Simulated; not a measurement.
## Time against size: PBE, supercells of SiO2, on 1 × H100

Program: an electronic-structure code. No other job shared the machine, and each run was timed once from launch to exit. Hardware: a node with eight NVIDIA H100 80GB cards and 96 AMD EPYC 7R13 cores. Times and memory are rounded to two significant figures, and ratios are formed from the unrounded values. A row is a single run, so small differences between rows aren't established. System services beside the runs took up to 2 cores (rounded up). Precision is the program's default, which can work at lower precision in parts of a run. Card memory is the largest of readings taken every 0.4 s, so short peaks can be missed, and it isn't given for runs under about 3 s. It shows what a run took, which needn't be the least that it can run in: the program holds more work at once where threads and free memory allow.

The smallest member is SiO2 (I-42d), atoms displaced at random by about 0.04 Å along each cell vector. Its input:

```yaml
crystal:
  lattice:
    - [-2.477290, 2.477290, 3.655671]
    - [2.477290, -2.477290, 3.655671]
    - [2.477290, 2.477290, -3.655671]
  atoms:
    - { symbol: Si, position: [0.018471, -0.005236, 0.003119] }
    - { symbol: Si, position: [0.751157, 0.256598, 0.488924] }
    - { symbol: O, position: [0.371723, 0.215850, 0.338297] }
    - { symbol: O, position: [0.965120, 0.620952, 0.844520] }
    - { symbol: O, position: [0.771051, 0.128334, 0.148889] }
    - { symbol: O, position: [0.849738, 0.037620, 0.650118] }
kpoints:
  mp_grid: { grid: [1, 1, 1] }
hamiltonian:
  xc: pbe
  pseudopotentials: { paw: { folder: soft_1 } }
scf:
  occupations: { method: fixed }
output: { forces: true }
```

The program chose a cutoff of 420 eV. The folder soft_1 holds one of the program's own sets of PAW files, generated with PBE and used with every functional where the input names it.

Command, without the flags for output files and display:

```bash
dft run input.yaml --backend cuda --devices 1
```

| atoms | electrons | k mesh | k points | plane waves | dense FFT grid | bands at the start | SCF iterations | threads | wall time | SCF clock | outside it | host memory (GiB) | fullest card (GiB) | remarks |
| --- | --- | --- | --- | --- | --- | --- | --- | --- | --- | --- | --- | --- | --- | --- |
| 6 | 32 | 1×1×1 | 1 | 1769 | 36×36×36 | 22 | 9 | 22 | 1.7 s | 0.12 s | 1.6 s | 0.97 |  | bands 22→20 |
| 12 | 64 | 1×1×1 | 1 | 3525 | 36×36×72 | 44 | 9 | 44 | 1.7 s | 0.16 s | 1.5 s | 1.0 |  | bands 44→37 |
| 24 | 128 | 1×1×1 | 1 | 7017 | 72×36×72 | 88 | 10 | 48 | 1.9 s | 0.22 s | 1.7 s | 1.1 |  | bands 88→78 |
| 72 | 384 | 1×1×1 | 1 | 21013 | 72×72×108 | 264 | 10 | 48 | 2.0 s | 0.31 s | 1.7 s | 1.3 |  | bands 264→248 |
| 108 | 576 | 1×1×1 | 1 | 31547 | 108×72×108 | 396 | 10 | 48 | 2.3 s | 0.46 s | 1.8 s | 1.5 |  | bands 396→376 |
| 216 | 1152 | 1×1×1 | 1 | 63153 | 108×108×144 | 792 | 11 | 48 | 3.0 s | 1.1 s | 1.9 s | 1.9 | 7.6 | bands 792→760 |
| 384 | 2048 | 1×1×1 | 1 | 112125 | 144×144×144 | 1408 | 11 | 48 | 5.3 s | 2.5 s | 2.7 s | 2.5 | 17 | bands 1408→1358 |
| 480 | 2560 | 1×1×1 | 1 | 140245 | 144×144×180 | 1760 | 11 | 48 | 7.4 s | 3.9 s | 3.5 s | 3.1 | 24 | bands 1760→1699 |

The SCF clock is the program's own. It runs from the start of the first SCF loop to the final result and holds forces, stress, later SCFs and response steps. Outside it lie start-up, exit and the set-up ahead of the first loop, which depends on the cell and the method.

Runs at Γ alone can use real arithmetic, which is cheaper than at other k points.

«bands a→b»: once the levels showed a gap the program dropped high empty bands and went on with b of the a at the start.

One k point is too coarse a mesh for the properties of small cells; the series shows cost alone.

The threads change along the series too.

Of the smallest member's 1.7 s, 1.6 s lies outside the SCF clock, so the wall time grows less with size than the clocked work: from 6 to 480 atoms the wall time changes by a factor of 4.3, and the time on the SCF clock by 32. The smallest member has under 2 s on the SCF clock, so these factors are rough.

**Question.** How long does the member with 750 atoms take (1×1×1 mesh, 1 k point, 219265 plane waves, 2750 bands)?

**Answer.** 19 s, in 11 SCF iterations, with 4.9 GiB of host memory and 54 GiB on the fullest card. Of the wall time 11 s is on the SCF clock and 7.4 s outside. Remarks: bands 2750→2659; real-space projectors. «real-space projectors»: the card applied the projectors on the grid points about the atoms, another method than in rows without this remark.
